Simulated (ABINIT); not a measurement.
# Si (P-1) in ABINIT: a series of runs

The runs below take Si through single point, with LDA, LDA-Teter.

Everything below comes from runs of ABINIT 10.8.3 (patched build). Logs are shortened: lines on timing, memory, paths and dates and some standing lists are left out, and cuts for length are marked. The log counts tension as positive stress, the text compression.

### Step 1. The structure

The typed cell holds 2 atoms: a = 2.780 Å, b = 2.376 Å, c = 4.640 Å, α = 112.11°, β = 88.47°, γ = 108.42°.

### Step 2. Single point, LDA

Contents of run.abi:

```
# Pseudopotentials
pp_dirpath "./"
pseudos "Si.LDA_PW-JTH.xml"

# Structure
acell 2.7799461647 2.3762316486 4.6400947518 Angstrom
rprim
     0.1171416893    -0.0798039051     0.9899036121
     0.4775438584    -0.7621712559    -0.4370890526
     0.5593336384     0.8284842262     0.0275638876
ntypat 1
znucl 14
natom 2
typat 1 1
xcart
     1.1983713054    -1.6141191354    -0.8922881751
     1.3968878596     1.6142210504     1.2935522351 Angstrom
chkprim 0
chksymtnons 0
tolsym 1.0e-6

# Plane-wave basis
ecut 299.325249 eV
pawecutdg 22.0

# k points
kptopt 1
ngkpt 8 10 4
nshiftk 1
shiftk 0.0 0.0 0.0

# Exchange and correlation
ixc 7

# Bands and occupations
nband 8
occopt 3
tsmear 0.05 eV

# SCF cycle
nstep 100
tolvrs 1.0e-9

# Output
iomode 3
prtwf 0
prteig 0
prtebands 0
enunit 2
prtden 1
prtvha 1
prtvclmb 1
prtpot 1
```

Potentials or basis: JTH PAW LDA v2.0.

Started as:

```
$ abinit run.abi > log 2>&1
```

run.abo:

```text
.Version 10.8.3 of ABINIT
 Symmetries : space group P-1 (#  2); Bravais aP (primitive triclinic)
================================================================================
 Values of the parameters that define the memory need of the present run
     intxc =       0    ionmov =       0      iscf =      17    lmnmax =       8
     lnmax =       4     mgfft =      30  mpssoang =       2    mqgrid =    3001
     natom =       2  nloc_mem =       2    nspden =       1   nspinor =       1
    nsppol =       1      nsym =       2    n1xccc =       1    ntypat =       1
    occopt =       3   xclevel =       1
       mpw =         324          nfft =        7200          nkpt =         164
 PAW method is used; the additional fine FFT grid is defined by:
   mgfftf=        40    nfftf =     19200
================================================================================
================================================================================

--------------------------------------------------------------------------------
------------- Echo of variables that govern the present computation ------------
--------------------------------------------------------------------------------
 -outvars: echo values of preprocessed input variables --------
            acell      5.2533368961E+00  4.4904270276E+00  8.7685082792E+00 Bohr
              amu      2.80855000E+01
          chkprim           0
      chksymtnons           0
             ecut      1.10000000E+01 Hartree
           enunit           2
                       outvar_i_n : Printing only first  50 k-points.
              ixc           7
                       outvar_i_n : Printing only first  50 k-points.
         kptrlatt        8    0    0      0   10    0      0    0    4
          kptrlen      3.50740331E+01
            natom           2
            nband           8
            ngfft          16      15      30
          ngfftdg          24      20      40
             nkpt         164
            nstep         100
             nsym           2
           ntypat           1
                       prtocc : prtvol=0, do not print more k-points.
           occopt           3
        pawecutdg      2.20000000E+01 Hartree
        prtebands           0
           prteig           0
           prtpot           1
         prtvclmb           1
           prtvha           1
            prtwf           0
            rprim      1.1714168930E-01 -7.9803905100E-02  9.8990361210E-01
                       4.7754385840E-01 -7.6217125590E-01 -4.3708905260E-01
                       5.5933363840E-01  8.2848422620E-01  2.7563887600E-02
          spgroup           2
           tolsym      1.00000000E-06
           tolvrs      1.00000000E-09
           tsmear      1.83746611E-03 Hartree
            typat      1  1
           useylm           1
                       outvars : Printing only first  50 k-points.
           xangst      1.1983713054E+00 -1.6141191354E+00 -8.9228817510E-01
                       1.3968878596E+00  1.6142210504E+00  1.2935522351E+00
            xcart      2.2645935644E+00 -3.0502431005E+00 -1.6861802763E+00
                       2.6397354832E+00  3.0504356919E+00  2.4444594539E+00
             xred      3.7541900043E-02  9.6300440004E-01  3.5976490000E-02
                       4.6245809998E-01  3.6995600021E-02  4.6402351001E-01
            znucl       14.00000

================================================================================

 chkinp: Checking input parameters for consistency.

================================================================================
== DATASET  1 ==================================================================

--- !DatasetInfo
iteration_state: {dtset: 1, }
dimensions: {natom: 2, nkpt: 164, mband: 8, nsppol: 1, nspinor: 1, nspden: 1, mpw: 324, }
cutoff_energies: {ecut:  11.0, pawecutdg:  22.0, }
electrons: {nelect:   8.00000000E+00, charge:   0.00000000E+00, occopt:   3.00000000E+00, tsmear:   1.83746611E-03, }
meta: {optdriver: 0, ionmov: 0, optcell: 0, iscf: 17, paral_kgb: 0, }
...

 Exchange-correlation functional for the present dataset will be:
  LDA: Perdew-Wang 92 LSD fit to Ceperley-Alder data - ixc=7
  J.P.Perdew and Y.Wang, PRB 45, 13244 (1992)

 Real(R)+Recip(G) space primitive vectors, cartesian coordinates (Bohr,Bohr^-1):
 R(1)=  0.6153848 -0.4192368  5.2002972  G(1)=  0.0742795 -0.0561031  0.1789838
 R(2)=  2.1443758 -3.4224744 -1.9627165  G(2)=  0.2094878 -0.1402304 -0.0360951
 R(3)=  4.9045216  7.2645708  0.2416942  G(3)=  0.1029803  0.0683515 -0.0066760
 Unit cell volume ucvol=  1.8081841E+02 bohr^3
 Angles (23,13,12)=  1.12110150E+02  8.84705595E+01  1.08415849E+02 degrees

 Coarse grid specifications (used for wave-functions):

 getcut: wavevector=  0.0000  0.0000  0.0000  ngfft=  16  15  30
         ecut(hartree)=     11.000   => boxcut(ratio)=   2.04094

 Fine grid specifications (used for densities):

 getcut: wavevector=  0.0000  0.0000  0.0000  ngfft=  24  20  40
         ecut(hartree)=     22.000   => boxcut(ratio)=   2.11051

--- Pseudopotential description ------------------------------------------------
- pspini: atom type   1  psp file is ./Si.LDA_PW-JTH.xml
 Pseudopotential format is: paw10
 basis_size (lnmax)=  4 (lmn_size=  8), orbitals=   0   0   1   1
 Spheres core radius: rc_sph= 1.90944987
 Shapefunction is BESSEL type: shapef(r,l)=aa(1,l)*jl(q(1,l)*r)+aa(2,l)*jl(q(2,l)*r)
 Radius for shape functions =  1.60149249
 Compensation charge density is not taken into account in XC energy/potential

   6.27238373E+01                                ecore*ucvol(ha*bohr**3)
--------------------------------------------------------------------------------

================================================================================

--- !BeginCycle
iteration_state: {dtset: 1, }
solver: {iscf: 17, nstep: 100, nline: 4, wfoptalg: 10, }
tolerances: {tolvrs: 1.00E-09, }
...

     iter   Etot(hartree)      deltaE(h)  residm     nres2
 ETOT  1  -7.9374694311795    -7.937E+00 4.653E-01 6.750E-01
 ETOT  2  -7.9931646213639    -5.570E-02 2.004E-02 6.257E-02
 ETOT  3  -7.9927913941245     3.732E-04 1.945E-02 7.317E-03
 ETOT  4  -7.9927580440925     3.335E-05 1.489E-03 9.077E-05
 ETOT  5  -7.9927581437720    -9.968E-08 4.396E-04 3.185E-06
 ETOT  6  -7.9927581602342    -1.646E-08 7.769E-05 7.350E-08
 ETOT  7  -7.9927581672108    -6.977E-09 2.748E-05 5.453E-09
 ETOT  8  -7.9927581672360    -2.521E-11 3.561E-05 3.314E-10

 At SCF step    8       nres2   =  3.31E-10 < tolvrs=  1.00E-09 =>converged.

 Cartesian components of stress tensor (hartree/bohr^3)
  sigma(1 1)= -4.90561968E-04  sigma(3 2)= -2.32792334E-04
  sigma(2 2)= -6.26736600E-04  sigma(3 1)= -2.07327306E-04
  sigma(3 3)= -5.00693151E-04  sigma(2 1)=  3.48516806E-05

--- !ResultsGS
iteration_state: {dtset: 1, }
comment   : Summary of ground state results
lattice_vectors:
- [  0.6153848,  -0.4192368,   5.2002972, ]
- [  2.1443758,  -3.4224744,  -1.9627165, ]
- [  4.9045216,   7.2645708,   0.2416942, ]
lattice_lengths: [   5.25334,    4.49043,    8.76851, ]
lattice_angles: [112.110,  88.471, 108.416, ] # degrees, (23, 13, 12)
lattice_volume:   1.8081841E+02
convergence: {deltae: -2.521E-11, res2:  3.314E-10, residm:  3.561E-05, diffor: null, }
etotal    :  -7.99275817E+00
entropy   :   0.00000000E+00
fermie    :   3.77948280E-01
cartesian_stress_tensor: # hartree/bohr^3
- [ -4.90561968E-04,   3.48516806E-05,  -2.07327306E-04, ]
- [  3.48516806E-05,  -6.26736600E-04,  -2.32792334E-04, ]
- [ -2.07327306E-04,  -2.32792334E-04,  -5.00693151E-04, ]
pressure_GPa:   1.5868E+01
xred      :
- [  3.7542E-02,   9.6300E-01,   3.5976E-02, Si]
- [  4.6246E-01,   3.6996E-02,   4.6402E-01, Si]
cartesian_forces: # hartree/bohr
- [ -3.23293203E-02,  -2.24976964E-02,  -9.78359041E-03, ]
- [  3.23293203E-02,   2.24976964E-02,   9.78359041E-03, ]
force_length_stats: {min:   4.05838630E-02, max:   4.05838630E-02, mean:   4.05838630E-02, }
...

 Integrated electronic density in atomic spheres:
 ------------------------------------------------
 Atom  Sphere_radius  Integrated_density
    1        1.90945          1.59255831
    2        1.90945          1.59255831

================================================================================

 ----iterations are completed or convergence reached----

 Mean square residual over all n,k,spin=   73.033E-09; max=  35.614E-06
 reduced coordinates (array xred) for    2 atoms
       0.037541900043      0.963004400044      0.035976490000
       0.462458099985      0.036995600021      0.464023510009
 rms dE/dt=  1.9122E-01; max dE/dt=  3.2436E-01; dE/dt below (all hartree)
    1       0.061340686241     -0.026873990916      0.324360596357
    2      -0.061340686241      0.026873990916     -0.324360596357

 cartesian coordinates (angstrom) at end:
    1      1.19837130540000    -1.61411913540000    -0.89228817510000
    2      1.39688785960000     1.61422105040000     1.29355223510000

 cartesian forces (hartree/bohr) at end:
    1     -0.03232932029883    -0.02249769643941    -0.00978359041173
    2      0.03232932029883     0.02249769643941     0.00978359041173
 frms,max,avg= 2.3431104E-02 3.2329320E-02   0.000E+00  0.000E+00  0.000E+00 h/b

 cartesian forces (eV/Angstrom) at end:
    1     -1.66244049099738    -1.15687806515352    -0.50309244665369
    2      1.66244049099738     1.15687806515352     0.50309244665369
 frms,max,avg= 1.2048758E+00 1.6624405E+00   0.000E+00  0.000E+00  0.000E+00 e/A
 length scales=  5.253336896051  4.490427027568  8.768508279164 bohr
              =  2.779946164700  2.376231648600  4.640094751800 angstroms
 Fermi (or HOMO) energy (hartree) =   0.37795   Average Vxc (hartree)=  -0.42807
 Eigenvalues (hartree) for nkpt= 164  k points:
 kpt#   1, nband=  8, wtk=  0.00313, kpt=  0.0000  0.0000  0.0000 (reduced coord)
  -0.18726    0.10537    0.12549    0.51441    0.57488    0.71573    0.73781    0.77494
      occupation numbers for kpt#   1
   2.00000    2.00000    2.00000    0.00000    0.00000    0.00000    0.00000    0.00000
 prteigrs : prtvol=0 or 1, do not print more k-points.

 Fermi (or HOMO) energy (eV) =  10.28450   Average Vxc (eV)= -11.64842
 Eigenvalues (   eV  ) for nkpt= 164  k points:
 kpt#   1, nband=  8, wtk=  0.00313, kpt=  0.0000  0.0000  0.0000 (reduced coord)
  -5.09554    2.86723    3.41469   13.99769   15.64323   19.47600   20.07692   21.08706
 prteigrs : prtvol=0 or 1, do not print more k-points.

--- !EnergyTerms
iteration_state     : {dtset: 1, }
comment             : Components of total free energy in Hartree
kinetic             :  3.28911899705464E+00
hartree             :  1.66812718681539E-01
xc                  : -4.91456317565419E+00
Ewald energy        : -1.00721692890464E+01
psp_core            :  3.46888556055722E-01
local_psp           : -5.19222848706492E-01
PAW spherical_terms :  3.71062049100866E+00
internal            : -7.99251455060655E+00
'-kT*entropy'       : -2.42231166000607E-04
total_energy        : -7.99275678177255E+00
total_energy_eV     : -2.17493991958997E+02
...

--- !EnergyTermsDC
iteration_state     : {dtset: 1, }
comment             : '"Double-counting" decomposition of free energy'
band_energy         :  1.24646052948106E+00
Ewald energy        : -1.00721692890464E+01
psp_core            :  3.46888556055722E-01
xc_dc               : -1.44257148779384E+00
PAW spherical_terms :  1.92887575523350E+00
internal            : -7.99251593606998E+00
'-kT*entropy'       : -2.42231166000607E-04
total_energy_dc     : -7.99275816723598E+00
total_energy_dc_eV  : -2.17494029659378E+02
...

--- !EnergyTermsWithPAWCore
iteration_state     : {dtset: 1, }
comment             : 'Components of total free energy, including PAW core contributions'
Total energy        : -5.78033479643945E+02
Total energy DC     : -5.78033481029408E+02
Total energy (eV)   : -1.57290922776998E+04
Total energy DC (eV): -1.57290923154002E+04
...

 Cartesian components of stress tensor (hartree/bohr^3)
  sigma(1 1)= -4.90561968E-04  sigma(3 2)= -2.32792334E-04
  sigma(2 2)= -6.26736600E-04  sigma(3 1)= -2.07327306E-04
  sigma(3 3)= -5.00693151E-04  sigma(2 1)=  3.48516806E-05

-Cartesian components of stress tensor (GPa)         [Pressure=  1.5868E+01 GPa]
- sigma(1 1)= -1.44328314E+01  sigma(3 2)= -6.84898692E+00
- sigma(2 2)= -1.84392274E+01  sigma(3 1)= -6.09977994E+00
- sigma(3 3)= -1.47309011E+01  sigma(2 1)=  1.02537184E+00

== END DATASET(S) ==============================================================
================================================================================

 -outvars: echo values of variables after computation  --------
            acell      5.2533368961E+00  4.4904270276E+00  8.7685082792E+00 Bohr
           etotal     -7.9927581672E+00
            fcart     -3.2329320299E-02 -2.2497696439E-02 -9.7835904117E-03
                       3.2329320299E-02  2.2497696439E-02  9.7835904117E-03
            rprim      1.1714168930E-01 -7.9803905100E-02  9.8990361210E-01
                       4.7754385840E-01 -7.6217125590E-01 -4.3708905260E-01
                       5.5933363840E-01  8.2848422620E-01  2.7563887600E-02
           strten     -4.9056196779E-04 -6.2673660050E-04 -5.0069315102E-04
                      -2.3279233385E-04 -2.0732730608E-04  3.4851680589E-05
           xangst      1.1983713054E+00 -1.6141191354E+00 -8.9228817510E-01
                       1.3968878596E+00  1.6142210504E+00  1.2935522351E+00
             xred      3.7541900043E-02  9.6300440004E-01  3.5976490000E-02
                       4.6245809998E-01  3.6995600021E-02  4.6402351001E-01
 Calculation completed.
```

Run time: 8.6 s. Hardware: 1 thread of Arm Neoverse V1, shared host; peak memory 0.07 GiB.

Results:

```yaml
Free_energy: -217.4940 eV
Pressure: 15.9 GPa
Largest_force: 2.087 eV/Å
Band_gap_on_the_k_mesh: none (metal or under the smearing width)
Valence_electrons_inside_the_program's_atomic_spheres: Si 1.59 (radii [1.0104] Å)
```

Forces on the atoms (eV/Å):
```
Si  -1.662 -1.157 -0.503
Si   1.662  1.157  0.503
```

Levels at points of the mesh, in eV from the Fermi level:
```tsv
k point	band 1	band 2	band 3	band 4	band 5	band 6	band 7	band 8
(0.00, 0.00, 0.00)	-15.38	-7.42	-6.87	3.71	5.36	9.19	9.79	10.80
(0.50, 0.00, 0.00)	-10.87	-9.59	-3.79	-2.82	-1.59	0.05	8.98	10.20
(0.00, 0.50, 0.00)	-7.86	-7.50	-4.92	-4.30	3.11	5.15	5.41	6.87
(0.50, 0.50, 0.00)	-6.74	-6.69	-3.11	-2.23	0.06	1.82	3.26	4.60
(0.00, 0.00, 0.50)	-14.38	-11.89	1.07	2.91	4.32	5.13	8.33	9.36
(0.50, 0.00, 0.50)	-10.32	-8.42	-6.83	-6.36	4.08	5.80	8.12	8.33
(0.00, 0.50, 0.50)	-8.63	-8.14	-1.98	-1.64	0.12	2.16	3.85	5.67
(0.50, 0.50, 0.50)	-7.25	-6.74	-2.54	-0.66	-0.61	1.86	3.33	4.44
```

Caveat: the k mesh is coarse (spacing up to 0.37 Å⁻¹), so the values aren't converged; so large a pressure means that the cell lies far from this level's equilibrium, or that cutoff or potentials fall short; forces of over 1 eV/Å show positions far from the minimum, so gaps and moduli don't describe the material at rest.

(Part 1 of 2 ends here.)
